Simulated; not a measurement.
## Density of states of YbPd

Space group Pm-3m (No. 221). a = 3.447 Å, b = 3.447 Å, c = 3.447 Å, α = 90.00°, β = 90.00°, γ = 90.00°
```json
{"atom": "Yb", "site": "1b", "symmetry": "m-3m", "x": "0.5000", "y": "0.5000", "z": "0.5000"}
{"atom": "Pd", "site": "1a", "symmetry": "m-3m", "x": "0.0000", "y": "0.0000", "z": "0.0000"}
```

The runs use the primitive cell with vectors (3.447, 0.000, 0.000), (0.000, 3.447, 0.000), (0.000, 0.000, 3.447) Å, to which the k mesh refers.

The cell is COD entry 1523885, as deposited and not checked against the literature; nothing was relaxed.

Spin polarisation is left out, and whether a magnetic state lies lower isn't shown here. Semilocal functionals without U also describe localised f shells poorly.

Spin–orbit coupling is left out, though it moves levels of the heavy atoms by tenths of an eV or more.

These are results of DFT, PBE, all-electron LAPW, scalar-relativistic, not measurements.

Sampling and basis: a Γ-centred 11×11×11 k mesh, Fermi–Dirac smearing of 0.03 eV, basis error target 0.25 meV/atom, no spin polarisation.

States per eV and cell, averaged over 0.6 eV, from -5.8 to 3.6 eV, with energies (bin centres) from the Fermi level; empty bins are left out. The partial columns, the largest 3 alone, are projections on Löwdin-orthogonalised atomic shells (those that the program's projection atoms carry: the occupied ones and, for some elements, an empty d or f shell; other empty shells have no column), summed over atoms of an element. Weights on diffuse s and p shells depend on that basis and aren't pure angular character.

```csv
E (eV),total,Yb 4f,Pd 4d,Yb 5d
-5.6,0.14,0.00,0.00,0.02
-5.0,0.24,0.00,0.01,0.05
-4.4,0.45,0.00,0.09,0.13
-3.8,4.03,0.03,2.91,0.71
-3.2,5.79,0.04,5.05,0.60
-2.6,6.17,0.11,5.56,0.37
-2.0,1.58,0.04,1.11,0.28
-1.4,0.74,0.06,0.21,0.32
-0.8,1.06,0.32,0.21,0.43
-0.2,23.30,22.36,0.37,0.44
0.4,1.09,0.23,0.11,0.59
1.0,1.31,0.08,0.15,0.81
1.6,1.04,0.02,0.10,0.71
2.2,2.22,0.01,0.18,1.75
2.8,0.85,0.00,0.09,0.68
3.4,1.83,0.01,0.08,1.31
```

(1) Which of the resolved shells contributes most within 0.3 eV of the Fermi level?

(2) Where is the centre of the filled Yb 4f states between -14 eV and the top of the filled states?

Results:

(1) Yb 4f, with 96 % of all states there; Yb 5d follows with 2 %.

(2) -0.24 eV from the Fermi level.

Run time: the run behind this (2 atoms in its input) needed 69 s on one thread (processor not recorded). Command: `dft run input.yaml --threads 1 --pin off --max-ram 3072MiB --backend cpu --events-out ev --progress --plain --runs-dir out`. The program was a development build.
